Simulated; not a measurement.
## SrO in 10 trial structures

SrO was placed in 10 structures, taken from a database of computed structures, borrowed from other compounds or built from prototypes, and relaxed with PBEsol and then r2SCAN+rVV10, symmetry kept. Energies are static, from a final single point; gaps are the least over its mesh and special points. Computed values for non-magnetic cells; some structures come from databases, others from prototypes and may be hypothetical.

```json
{"start": "rocksalt", "ends in": "Fm-3m", "volume (Å³/atom)": "16.98", "energy, r2SCAN+rVV10 (meV/atom)": "0", "gap, r2SCAN+rVV10 (eV)": "3.75", "shaken (PBEsol)": "returns (8 atoms)"}
{"start": "CdTe type (No. 36)", "ends in": "P6_3/mmc", "volume (Å³/atom)": "20.10", "energy, r2SCAN+rVV10 (meV/atom)": "109", "gap, r2SCAN+rVV10 (eV)": "2.95", "shaken (PBEsol)": "returns (8 atoms)"}
{"start": "CsCl type (No. 221)", "ends in": "Pm-3m", "volume (Å³/atom)": "14.74", "energy, r2SCAN+rVV10 (meV/atom)": "358", "gap, r2SCAN+rVV10 (eV)": "3.28", "shaken (PBEsol)": "falls 291 meV"}
{"start": "database cell Fm-3m (2 atoms)", "ends in": "Fm-3m", "volume (Å³/atom)": "16.98", "energy, r2SCAN+rVV10 (meV/atom)": "0", "gap, r2SCAN+rVV10 (eV)": "3.75", "shaken (PBEsol)": "returns (8 atoms)"}
{"start": "TlCl type (No. 63)", "ends in": "Cmcm", "volume (Å³/atom)": "16.86", "energy, r2SCAN+rVV10 (meV/atom)": "198", "gap, r2SCAN+rVV10 (eV)": "3.97", "shaken (PBEsol)": "falls 186 meV"}
{"start": "HgF type (No. 139)", "ends in": "I4/mmm", "volume (Å³/atom)": "22.38", "energy, r2SCAN+rVV10 (meV/atom)": "262", "gap, r2SCAN+rVV10 (eV)": "1.75", "shaken (PBEsol)": "returns (8 atoms)"}
{"start": "BeO type (No. 186)", "ends in": "P6_3/mmc", "volume (Å³/atom)": "20.10", "energy, r2SCAN+rVV10 (meV/atom)": "109", "gap, r2SCAN+rVV10 (eV)": "2.96", "shaken (PBEsol)": "returns (8 atoms)"}
{"start": "BN type (No. 160)", "ends in": "F-43m", "volume (Å³/atom)": "21.55", "energy, r2SCAN+rVV10 (meV/atom)": "243", "gap, r2SCAN+rVV10 (eV)": "2.81", "shaken (PBEsol)": "returns (8 atoms)"}
{"start": "CsCl type", "ends in": "Pm-3m", "volume (Å³/atom)": "14.74", "energy, r2SCAN+rVV10 (meV/atom)": "358", "gap, r2SCAN+rVV10 (eV)": "3.28", "shaken (PBEsol)": "falls 291 meV"}
{"start": "InSe type (No. 12)", "ends in": "Cmcm", "volume (Å³/atom)": "16.86", "energy, r2SCAN+rVV10 (meV/atom)": "198", "gap, r2SCAN+rVV10 (eV)": "3.97", "shaken (PBEsol)": "falls 186 meV"}
```
Energies count from the lowest cell; the last column tells what a randomly displaced small cell does when relaxed without symmetry, which tests only the distortions that fit it.

Of the symmetric cells the lowest is the one started from database cell Fm-3m (2 atoms), which ends in Fm-3m (No. 225), 109 meV an atom below the next (CdTe type (No. 36)). With PBEsol some shaken cells land within 15 meV an atom of the lowest symmetric one. Other structures, not tried here, could lie lower.

The start from rocksalt relaxes into the same structure as database cell Fm-3m (2 atoms). The start from BeO type (No. 186) relaxes into the same structure as CdTe type (No. 36). The start from InSe type (No. 12) relaxes into the same structure as TlCl type (No. 63). The start from CsCl type (No. 221) relaxes into the same structure as CsCl type. The falls are PBEsol's, in meV an atom on the shaken cell's own mesh; a cell that falls isn't a minimum, and its place in the table may change once it distorts.

The cells in order of energy (the first three):
- database cell Fm-3m (2 atoms): Fm-3m, 16.98 Å³ an atom. Sr has 6 O at 2.57 Å; O has 6 Sr at 2.57 Å.
- CdTe type (No. 36): P6_3/mmc, 20.10 Å³ an atom. Sr is surrounded by 5 O at 2.46–2.56 Å; O is surrounded by 5 Sr at 2.46–2.56 Å.
- TlCl type (No. 63): Cmcm, 16.86 Å³ an atom. Sr has 5 O at 2.47–2.53 Å; O has 5 Sr at 2.47–2.53 Å.

The lowest symmetric cell:
```xyz
2
Lattice="0.0000 2.5704 2.5704 2.5704 0.0000 2.5704 2.5704 2.5704 0.0000" Properties=species:S:1:pos:R:3 pbc="T T T"
Sr    2.5704    2.5704    2.5704
O     0.0000    0.0000    0.0000
```

Wall-clock times: r2SCAN+rVV10 single point (10 runs, 2 to 4 atoms), 1.9 to 41 s each; r2SCAN+rVV10 relaxation (10 runs, 2 to 4 atoms), 4.5 s to 3 min each; PBEsol relaxation (20 runs, 2 to 8 atoms), 1.8 s to 7.8 min each. They ran on 2 threads of various Arm Neoverse and Intel Xeon processors. Launch command: `dft run input.yaml --threads 2 --pin off --max-ram 2211MiB --backend cpu --events-out ev --progress --plain --runs-dir out`. Each time covers all that its run computed. The hosts were shared with other jobs. The program was a development build.
